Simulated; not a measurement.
Input of a run:

input.yaml

```yaml
crystal:
  lattice:
    - [3.92, 0.0, 0.0]
    - [0.0, 3.92, 0.0]
    - [0.0, 0.0, 3.92]
  atoms:
    - { symbol: La, position: [0.0, 0.0, 0.0] }
    - { symbol: Ti, position: [0.5, 0.5, 0.5] }
    - { symbol: O, position: [0.5, 0.0, 0.5] }
    - { symbol: O, position: [0.0, 0.5, 0.5] }
    - { symbol: O, position: [0.5, 0.5, 0.0] }
hamiltonian:
  xc: pbesol
  pseudopotentials: { kind: paw }
  hubbard:
    sites:
      - { species: La, l: f, u_eff: 8.0 }
      - { species: Ti, l: d, u_eff: 8.0 }
kpoints:
  mp_grid: { grid: [7, 7, 7] }
scf:
  occupations: { method: fermi_dirac, width: 0.05 }
output:
  forces: true
  stress: true
  eigenvalues: true
relax:
  f_tol: 0.01
  max_steps: 40
  cell: { stress_tol: 0.05 }
```

Potentials or basis: built-in PAW.

The run is started by

```bash
$ dft run input.yaml --threads 2 --pin off --max-ram 5632MiB --backend cpu --events-out ev --progress --plain --runs-dir out
```

Q: Estimate the space group after relaxing (to 0.05 Å).

A: Pm-3m (No. 221).

Q: What does it give for the band gap on the k mesh?

A: None (metal or under the smearing width).

Q: Estimate the relaxed cell.

A: a = 3.946 Å, b = 3.946 Å, c = 3.946 Å, α = 90.00°, β = 90.00°, γ = 90.00°.

Final structure:
```xyz
5
Lattice="3.9465 0.0000 0.0000 0.0000 3.9465 0.0000 0.0000 0.0000 3.9465" Properties=species:S:1:pos:R:3 pbc="T T T"
La    0.0000    0.0000    0.0000
Ti    1.9732    1.9732    1.9732
O     1.9732    0.0000    1.9732
O     0.0000    1.9732    1.9732
O     1.9732    1.9732    0.0000
```

Caveat: the magnetic or orbital state may not be the lowest; an odd number of electrons without spin polarisation forces a metal; a magnetic or distorted state may lie lower; U without spin polarisation on a metal has little footing. Zero-point motion and thermal expansion aren't in these numbers.

Time and hardware: the PBEsol+U cell relaxation behind this (5 atoms in its input) needed 6.7 s of wall time on 2 threads of Intel Xeon 6975P-C (Granite Rapids), with a peak memory of 0.46 GiB. The host was shared, so the time is rough. The program was a development build.
